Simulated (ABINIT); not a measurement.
# Si (Fd-3m) in ABINIT: a series of runs

The runs below take Si through equation of state, band structure, with BLYP, LDA-PZ, BP86, WC, LDA-Teter.

All numbers are computed with ABINIT 10.8.3 (patched build); they aren't measurements. Logs are shortened: lines on timing, memory, paths and dates and some standing lists are left out, and cuts for length are marked. The log counts tension as positive stress, the text compression.

## Step 1: Starting point

Symmetry: Fd-3m, No. 227, cubic system. Conventional cell: a = 5.444 Å, b = 5.444 Å, c = 5.444 Å, α = 90.00°, β = 90.00°, γ = 90.00°. Si (site symmetry -43m) is surrounded by 4 Si at 2.36 Å.

## Step 2: Equation of state, BLYP

run.abi reads:

```
# Datasets: one volume each
ndtset 7
getwfk -1
scalecart1 3*0.9795861087
scalecart2 3*0.9864848297
scalecart3 3*0.9932883884
scalecart4 3*1.0000000000
scalecart5 3*1.0066227096
scalecart6 3*1.0131594038
scalecart7 3*1.0196128224

# Pseudopotentials
pp_dirpath "./"
pseudos "Si.GGA_PBE-JTH.xml"

# Structure
acell 3.8492788627 3.8492788627 3.8492788627 Angstrom
rprim
     0.0000000000     0.7071067812     0.7071067812
     0.7071067812     0.0000000000     0.7071067812
     0.7071067812     0.7071067812     0.0000000000
ntypat 1
znucl 14
natom 2
typat 1 1
xred
     0.5000000000     0.5000000000     0.5000000000
     0.7500000000     0.7500000000     0.7500000000

# Plane-wave basis
ecut 408.170794 eV
pawecutdg 30.0

# k points
kptopt 1
ngkpt 8 8 8
nshiftk 1
shiftk 0.0 0.0 0.0

# Exchange and correlation
ixc -106131

# Bands and occupations
nband 8
occopt 3
tsmear 0.05 eV

# SCF cycle
nstep 100
tolvrs 1.0e-9

# Output
iomode 3
prtwf 1
prtden 0
prteig 0
prtebands 0
```

Potentials or basis: JTH PAW PBE v2.0.

Command:

```console
$ abinit run.abi > log 2>&1
```

run.abo:

```text
.Version 10.8.3 of ABINIT
 DATASET    1 : space group Fd -3 m (#227); Bravais cF (face-center cubic)
================================================================================
 Values of the parameters that define the memory need for DATASET  1.
     intxc =       0    ionmov =       0      iscf =      17    lmnmax =       8
     lnmax =       4     mgfft =      27  mpssoang =       2    mqgrid =    3001
     natom =       2  nloc_mem =       2    nspden =       1   nspinor =       1
    nsppol =       1      nsym =      48    n1xccc =       1    ntypat =       1
    occopt =       3   xclevel =       2
       mpw =         718          nfft =       19683          nkpt =          29
 PAW method is used; the additional fine FFT grid is defined by:
   mgfftf=        36    nfftf =     46656
================================================================================
================================================================================
[... 71 lines left out ...]
 DATASET    7 : space group Fd -3 m (#227); Bravais cF (face-center cubic)
================================================================================
 Values of the parameters that define the memory need for DATASET  7.
     intxc =       0    ionmov =       0      iscf =      17    lmnmax =       8
     lnmax =       4     mgfft =      27  mpssoang =       2    mqgrid =    3001
     natom =       2  nloc_mem =       2    nspden =       1   nspinor =       1
    nsppol =       1      nsym =      48    n1xccc =       1    ntypat =       1
    occopt =       3   xclevel =       2
       mpw =         817          nfft =       19683          nkpt =          29
 PAW method is used; the additional fine FFT grid is defined by:
   mgfftf=        40    nfftf =     64000
================================================================================
================================================================================

--------------------------------------------------------------------------------
------------- Echo of variables that govern the present computation ------------
--------------------------------------------------------------------------------
 -outvars: echo values of preprocessed input variables --------
            acell      7.2740828327E+00  7.2740828327E+00  7.2740828327E+00 Bohr
              amu      2.80855000E+01
             ecut      1.50000000E+01 Hartree
           getwfk          -1
              ixc     -106131
           jdtset        1    2    3    4    5    6    7
         kptrlatt        8    0    0      0    8    0      0    0    8
          kptrlen1     5.70047240E+01
          kptrlen2     5.74061789E+01
          kptrlen3     5.78020961E+01
          kptrlen4     5.81926627E+01
          kptrlen5     5.85780558E+01
          kptrlen6     5.89584434E+01
          kptrlen7     5.93339850E+01
            natom           2
            nband           8
           ndtset           7
            ngfft          27      27      27
          ngfftdg1         36      36      36
          ngfftdg2         36      36      36
          ngfftdg3         36      36      36
          ngfftdg4         36      36      36
          ngfftdg5         40      40      40
          ngfftdg6         40      40      40
          ngfftdg7         40      40      40
             nkpt          29
            nstep         100
             nsym          48
           ntypat           1
           occopt           3
        pawecutdg      3.00000000E+01 Hartree
         pawxcdev           0
           prtden           0
        prtebands           0
           prteig           0
            rprim1     0.0000000000E+00  6.9267198023E-01  6.9267198023E-01
                       6.9267198023E-01  0.0000000000E+00  6.9267198023E-01
                       6.9267198023E-01  6.9267198023E-01  0.0000000000E+00
            rprim2     0.0000000000E+00  6.9755011263E-01  6.9755011263E-01
                       6.9755011263E-01  0.0000000000E+00  6.9755011263E-01
                       6.9755011263E-01  6.9755011263E-01  0.0000000000E+00
            rprim3     0.0000000000E+00  7.0236095512E-01  7.0236095512E-01
                       7.0236095512E-01  0.0000000000E+00  7.0236095512E-01
                       7.0236095512E-01  7.0236095512E-01  0.0000000000E+00
            rprim4     0.0000000000E+00  7.0710678120E-01  7.0710678120E-01
                       7.0710678120E-01  0.0000000000E+00  7.0710678120E-01
                       7.0710678120E-01  7.0710678120E-01  0.0000000000E+00
[... 23 lines left out ...]
                       4.1098158248E+00  4.1098158248E+00  4.1098158248E+00
           xangst6     2.7576691254E+00  2.7576691254E+00  2.7576691254E+00
                       4.1365036881E+00  4.1365036881E+00  4.1365036881E+00
           xangst7     2.7752343705E+00  2.7752343705E+00  2.7752343705E+00
                       4.1628515557E+00  4.1628515557E+00  4.1628515557E+00
            xcart1     5.0385533601E+00  5.0385533601E+00  5.0385533601E+00
                       7.5578300402E+00  7.5578300402E+00  7.5578300402E+00
            xcart2     5.0740372993E+00  5.0740372993E+00  5.0740372993E+00
                       7.6110559489E+00  7.6110559489E+00  7.6110559489E+00
            xcart3     5.1090317661E+00  5.1090317661E+00  5.1090317661E+00
                       7.6635476491E+00  7.6635476491E+00  7.6635476491E+00
            xcart4     5.1435532980E+00  5.1435532980E+00  5.1435532980E+00
                       7.7153299471E+00  7.7153299471E+00  7.7153299471E+00
            xcart5     5.1776175579E+00  5.1776175579E+00  5.1776175579E+00
                       7.7664263368E+00  7.7664263368E+00  7.7664263368E+00
            xcart6     5.2112393929E+00  5.2112393929E+00  5.2112393929E+00
                       7.8168590893E+00  7.8168590893E+00  7.8168590893E+00
            xcart7     5.2444328954E+00  5.2444328954E+00  5.2444328954E+00
                       7.8666493431E+00  7.8666493431E+00  7.8666493431E+00
             xred      5.0000000000E-01  5.0000000000E-01  5.0000000000E-01
                       7.5000000000E-01  7.5000000000E-01  7.5000000000E-01
            znucl       14.00000

================================================================================

 chkinp: Checking input parameters for consistency, jdtset=   1.

 chkinp: Checking input parameters for consistency, jdtset=   2.
[... 36 lines left out ...]
 getcut: wavevector=  0.0000  0.0000  0.0000  ngfft=  36  36  36
         ecut(hartree)=     30.000   => boxcut(ratio)=   2.04907

--- Pseudopotential description ------------------------------------------------
- pspini: atom type   1  psp file is ./Si.GGA_PBE-JTH.xml
 Pseudopotential format is: paw10
 basis_size (lnmax)=  4 (lmn_size=  8), orbitals=   0   0   1   1
 Spheres core radius: rc_sph= 1.90944987
 Shapefunction is BESSEL type: shapef(r,l)=aa(1,l)*jl(q(1,l)*r)+aa(2,l)*jl(q(2,l)*r)
 Radius for shape functions =  1.60149249
 Compensation charge density is not taken into account in XC energy/potential

   7.57164669E+01                                ecore*ucvol(ha*bohr**3)
--------------------------------------------------------------------------------

================================================================================

--- !BeginCycle
iteration_state: {dtset: 1, }
solver: {iscf: 17, nstep: 100, nline: 4, wfoptalg: 10, }
tolerances: {tolvrs: 1.00E-09, }
...
[... 693 lines left out ...]
 getcut: wavevector=  0.0000  0.0000  0.0000  ngfft=  40  40  40
         ecut(hartree)=     30.000   => boxcut(ratio)=   2.21559

 getcut : COMMENT -
  Note that boxcut > 2.2 ; recall that boxcut=Gcut(box)/Gcut(sphere) = 2
  is sufficient for exact treatment of convolution.
  Such a large boxcut is a waste : you could raise ecut
  e.g. ecut=   36.816272 Hartrees makes boxcut=2

--------------------------------------------------------------------------------

-inwffil : will read wavefunctions from disk file runo_DS4_WFK.nc

================================================================================
[... 169 lines left out ...]
 getcut: wavevector=  0.0000  0.0000  0.0000  ngfft=  40  40  40
         ecut(hartree)=     30.000   => boxcut(ratio)=   2.20129

 getcut : COMMENT -
  Note that boxcut > 2.2 ; recall that boxcut=Gcut(box)/Gcut(sphere) = 2
  is sufficient for exact treatment of convolution.
  Such a large boxcut is a waste : you could raise ecut
  e.g. ecut=   36.342743 Hartrees makes boxcut=2

--------------------------------------------------------------------------------

-inwffil : will read wavefunctions from disk file runo_DS5_WFK.nc

================================================================================
[... 313 lines left out ...]
-Cartesian components of stress tensor (GPa)         [Pressure= -6.8825E-01 GPa]
- sigma(1 1)=  6.88245805E-01  sigma(3 2)=  0.00000000E+00
- sigma(2 2)=  6.88245805E-01  sigma(3 1)=  0.00000000E+00
- sigma(3 3)=  6.88245805E-01  sigma(2 1)=  0.00000000E+00

== END DATASET(S) ==============================================================
================================================================================

 -outvars: echo values of variables after computation  --------
            acell      7.2740828327E+00  7.2740828327E+00  7.2740828327E+00 Bohr
           etotal1    -7.9180905856E+00
           etotal2    -7.9199327458E+00
           etotal3    -7.9213342196E+00
           etotal4    -7.9223315980E+00
           etotal5    -7.9229705000E+00
           etotal6    -7.9232846808E+00
           etotal7    -7.9233083790E+00
            fcart1    -3.4202137392E-27  3.4202137392E-27 -3.4202137392E-27
                       3.4202137392E-27 -3.4202137392E-27  3.4202137392E-27
            fcart2    -0.0000000000E+00 -0.0000000000E+00 -0.0000000000E+00
                      -0.0000000000E+00 -0.0000000000E+00 -0.0000000000E+00
            fcart3    -8.4325808770E-28 -4.2162904385E-28  2.1081452192E-27
                       8.4325808770E-28  4.2162904385E-28 -2.1081452192E-27
            fcart4     2.0939961673E-28  6.2819885020E-28 -6.2819885020E-28
                      -2.0939961673E-28 -6.2819885020E-28  6.2819885020E-28
            fcart5     1.0401097389E-28  1.0401097389E-28  1.0401097389E-28
                      -1.0401097389E-28 -1.0401097389E-28 -1.0401097389E-28
[... 38 lines left out ...]
                       0.0000000000E+00  0.0000000000E+00  0.0000000000E+00
           xangst1     2.6662876123E+00  2.6662876123E+00  2.6662876123E+00
                       3.9994314184E+00  3.9994314184E+00  3.9994314184E+00
           xangst2     2.6850649042E+00  2.6850649042E+00  2.6850649042E+00
                       4.0275973563E+00  4.0275973563E+00  4.0275973563E+00
           xangst3     2.7035831785E+00  2.7035831785E+00  2.7035831785E+00
                       4.0553747678E+00  4.0553747678E+00  4.0553747678E+00
           xangst4     2.7218511865E+00  2.7218511865E+00  2.7218511865E+00
                       4.0827767798E+00  4.0827767798E+00  4.0827767798E+00
           xangst5     2.7398772165E+00  2.7398772165E+00  2.7398772165E+00
                       4.1098158248E+00  4.1098158248E+00  4.1098158248E+00
           xangst6     2.7576691254E+00  2.7576691254E+00  2.7576691254E+00
                       4.1365036881E+00  4.1365036881E+00  4.1365036881E+00
           xangst7     2.7752343705E+00  2.7752343705E+00  2.7752343705E+00
                       4.1628515557E+00  4.1628515557E+00  4.1628515557E+00
             xred      5.0000000000E-01  5.0000000000E-01  5.0000000000E-01
                       7.5000000000E-01  7.5000000000E-01  7.5000000000E-01
 Calculation completed.
```

Wall time 37 s (1 thread of Arm Neoverse V2, shared host); peak memory 0.12 GiB.

What came out:

* Equilibrium volume: 21.20 Å³/atom
* Bulk modulus: 78 GPa
* Pressure derivative of the bulk modulus: 4.5

Energy against volume, from the lowest point:
```tsv
volume (Å³/atom)	energy (meV/atom)
18.955	70.99
19.358	45.93
19.761	26.86
20.165	13.29
20.568	4.60
20.971	0.32
21.375	0.00
```

Caveat: pressures at fixed basis lie under the slope of the energies; the PAW data sets were made with another functional, which shifts forces and pressure a little.

## Step 3: Band structure, LDA-PZ

run.abi reads:

```
ndtset 2

pp_dirpath "./"
pseudos "Si.LDA_PW-JTH.xml"

acell 3*1.0
rprim
     0.0000000000     5.1435532945     5.1435532945
     5.1435532945     0.0000000000     5.1435532945
     5.1435532945     5.1435532945     0.0000000000
ntypat 1
znucl 14
natom 2
typat 1 1
xred
     0.5000000000     0.5000000000     0.5000000000
     0.7500000000     0.7500000000     0.7500000000

ecut 15.0
pawecutdg 30.0

ixc 2

occopt 3
tsmear 0.00183747

nstep 100

iomode 3
prtwf 0
prteig 0
prtebands 0
enunit 2
prtden1 1

kptopt1 1
ngkpt1 8 8 8
nshiftk1 1
shiftk1 0.0 0.0 0.0
nband1 8
tolvrs1 1.0e-9

iscf2 -2
getden2 1
nband2 12
nbdbuf2 2
tolwfr2 1.0e-12
kptopt2 -9
ndivsm2 6
prteig2 1
kptbounds2
     0.0000000000     0.0000000000     0.0000000000
     0.5000000000     0.0000000000     0.5000000000
     0.5000000000     0.2500000000     0.7500000000
     0.3750000000     0.3750000000     0.7500000000
     0.0000000000     0.0000000000     0.0000000000
     0.5000000000     0.5000000000     0.5000000000
     0.6250000000     0.2500000000     0.6250000000
     0.5000000000     0.2500000000     0.7500000000
     0.5000000000     0.5000000000     0.5000000000
     0.3750000000     0.3750000000     0.7500000000
```

Potentials or basis: JTH PAW LDA v2.0.

Command:

```console
$ abinit run.abi > log 2>&1
```

It took 21 s on 1 thread of Arm Neoverse V2, shared host; peak memory 0.11 GiB.

It converged, with:

```
Free energy                                           : -218.8201 eV
Pressure                                              : -2.1 GPa
Band gap on the k mesh                                : 0.53 eV, indirect (least direct gap 2.53 eV)
Band gap along the path                               : 0.49 eV, indirect (least direct gap 2.53 eV)
Valence electrons inside the program's atomic spheres : Si 1.56 (radii [1.0104] Å)
```

Levels at the corners of the path, in eV from the valence-band top:
```tsv
point	band 2	band 3	band 4	band 5	band 6	band 7
Γ	0.00	0.00	0.00	2.53	2.53	2.53
X	-7.82	-2.85	-2.85	0.63	0.63	9.93
W	-7.65	-3.86	-3.86	4.22	4.22	4.91
K	-7.23	-4.31	-2.42	1.12	4.06	7.40
Γ	0.00	0.00	0.00	2.53	2.53	2.53
L	-6.98	-1.20	-1.20	1.39	3.32	3.32
U	-7.23	-4.31	-2.42	1.12	4.06	7.40
W	-7.65	-3.86	-3.86	4.22	4.22	4.91
L	-6.98	-1.20	-1.20	1.39	3.32	3.32
K	-7.23	-4.31	-2.42	1.12	4.06	7.40
```

## Step 4: Equation of state, BP86

run.abi reads:

```
ndtset 7
getwfk -1
scalecart1 3*0.9795861087
scalecart2 3*0.9864848297
scalecart3 3*0.9932883884
scalecart4 3*1.0000000000
scalecart5 3*1.0066227096
scalecart6 3*1.0131594038
scalecart7 3*1.0196128224

pp_dirpath "./"
pseudos "Si.upf"

acell 3*1.0
rprim
     0.0000000000     5.1435532945     5.1435532945
     5.1435532945     0.0000000000     5.1435532945
     5.1435532945     5.1435532945     0.0000000000
ntypat 1
znucl 14
natom 2
typat 1 1
xred
     0.5000000000     0.5000000000     0.5000000000
     0.7500000000     0.7500000000     0.7500000000

ecut 489.804952 eV

kptopt 1
ngkpt 8 8 8
nshiftk 1
shiftk 0.0 0.0 0.0

ixc -106132

nband 8
occopt 3
tsmear 0.00183747

nstep 100
tolvrs 1.0e-10

iomode 3
prtwf 1
prtden 0
prteig 0
prtebands 0
enunit 1
```

Potentials or basis: PseudoDojo NC SR PBE v0.4.1 standard.

Command:

```console
$ abinit run.abi > log 2>&1
```

Wall time 26 s (1 thread of Arm Neoverse V2, shared host); peak memory 0.11 GiB.

The run converged. Its results:

| Property | Result |
| --- | --- |
| Equilibrium volume | 20.69 Å³/atom |
| Bulk modulus | 86 GPa |
| Pressure derivative of the bulk modulus | 4.3 |

Energy against volume, from the lowest point:
| volume (Å³/atom) | energy (meV/atom) |
| --- | --- |
| 18.955 | 44.86 |
| 19.358 | 25.36 |
| 19.761 | 11.75 |
| 20.165 | 3.47 |
| 20.568 | 0.00 |
| 20.971 | 0.85 |
| 21.375 | 5.60 |

Caveat: pressures at fixed basis lie under the slope of the energies; the potentials were made for another functional, which shifts forces and pressure.

## Step 5: Equation of state, WC

run.abi reads:

```
# Datasets: one volume each
ndtset 7
getwfk -1
scalecart1 3*0.9795861087
scalecart2 3*0.9864848297
scalecart3 3*0.9932883884
scalecart4 3*1.0000000000
scalecart5 3*1.0066227096
scalecart6 3*1.0131594038
scalecart7 3*1.0196128224

# Pseudopotentials
pp_dirpath "./"
pseudos "Si.upf"

# Structure
acell 3.8492788627 3.8492788627 3.8492788627 Angstrom
rprim
     0.0000000000     0.7071067812     0.7071067812
     0.7071067812     0.0000000000     0.7071067812
     0.7071067812     0.7071067812     0.0000000000
ntypat 1
znucl 14
natom 2
typat 1 1
xred
     0.5000000000     0.5000000000     0.5000000000
     0.7500000000     0.7500000000     0.7500000000

# Plane-wave basis
ecut 18.0

# k points
kptopt 1
ngkpt 8 8 8
nshiftk 1
shiftk 0.0 0.0 0.0

# Exchange and correlation
ixc 23

# Bands and occupations
nband 8
occopt 3
tsmear 0.00183747

# SCF cycle
nstep 100
tolvrs 1.0e-10

# Output
iomode 3
prtwf 1
prtden 0
prteig 0
prtebands 0
enunit 2
```

Potentials or basis: PseudoDojo NC SR PBEsol v0.4.1 standard.

Command:

```console
$ abinit run.abi > log 2>&1
```

It took 25 s on 1 thread of Arm Neoverse V2, shared host; peak memory 0.11 GiB.

It converged, with:

| Item | Value |
| --- | --- |
| Equilibrium volume | 20.05 Å³/atom |
| Bulk modulus | 93 GPa |
| Pressure derivative of the bulk modulus | 4.2 |

Energy against volume, from the lowest point:
```tsv
volume (Å³/atom)	energy (meV/atom)
18.955	19.23
19.358	7.34
19.761	1.11
20.165	0.00
20.568	3.49
20.971	11.12
21.375	22.47
```

Caveat: pressures at fixed basis lie under the slope of the energies; the potentials were made for another functional, which shifts forces and pressure.

## Step 6: Equation of state, LDA-Teter

run.abi reads:

```
# Datasets: one volume each
ndtset 7
getwfk -1
scalecart1 3*0.9795861087
scalecart2 3*0.9864848297
scalecart3 3*0.9932883884
scalecart4 3*1.0000000000
scalecart5 3*1.0066227096
scalecart6 3*1.0131594038
scalecart7 3*1.0196128224

# Pseudopotentials
pp_dirpath "./"
pseudos "Si.LDA_PW-JTH.xml"

# Structure
acell 3*1.0 Angstrom
rprim
     0.0000000000     2.7218511865     2.7218511865
     2.7218511865     0.0000000000     2.7218511865
     2.7218511865     2.7218511865     0.0000000000
ntypat 1
znucl 14
natom 2
typat 1 1
xred
     0.5000000000     0.5000000000     0.5000000000
     0.7500000000     0.7500000000     0.7500000000

# Plane-wave basis
ecut 15.0
pawecutdg 30.0

# k points
kptopt 1
ngkpt 8 8 8
nshiftk 1
shiftk 0.0 0.0 0.0

# Exchange and correlation
ixc 1

# Bands and occupations
nband 8
occopt 3
tsmear 0.05 eV

# SCF cycle
nstep 100
tolvrs 1.0e-9

# Output
iomode 3
prtwf 1
prtden 0
prteig 0
prtebands 0
enunit 1
```

Potentials or basis: JTH PAW LDA v2.0.

Command:

```console
$ abinit run.abi > log 2>&1
```

Wall time 22 s (1 thread of Arm Neoverse V2, shared host); peak memory 0.11 GiB.

Results (log left out):

```yaml
Equilibrium_volume: 19.72 Å³/atom
Bulk_modulus: 96 GPa
Pressure_derivative_of_the_bulk_modulus: 4.3
```

Energy against volume, from the lowest point:
```
volume (Å³/atom)  energy (meV/atom)
          18.955               9.49
          19.358               2.01
          19.761               0.00
          20.165               2.91
          20.568              10.23
          20.971              21.50
          21.375              36.31
```

Caveat: pressures at fixed basis lie under the slope of the energies.

## Step 7: Summary

```csv
task,level,potentials or basis,cutoff (eV),fine-grid cutoff,V0 of scaled cells (Å³/atom),B0 (GPa)
equation of state,BLYP,JTH PAW PBE v2.0,408,816.342 eV,21.20,78
band structure,LDA-PZ,JTH PAW LDA v2.0,408,816.342 eV,-,-
equation of state,BP86,PseudoDojo NC SR PBE v0.4.1 standard,490,-,20.69,86
equation of state,WC,PseudoDojo NC SR PBEsol v0.4.1 standard,490,-,20.05,93
equation of state,LDA-Teter,JTH PAW LDA v2.0,408,816.342 eV,19.72,96
```

Alike in all rows: no spin polarisation; cell as given; k mesh 8 × 8 × 8; smearing fermi-dirac 0.05 eV.

Caveats: pressures at fixed basis lie under the slope of the energies (some runs); the potentials were made for another functional, which shifts forces and pressure (some runs); the PAW data sets were made with another functional, which shifts forces and pressure a little (some runs).

Total energies depend on the potentials used, so only differences within one code and one set of settings carry meaning.
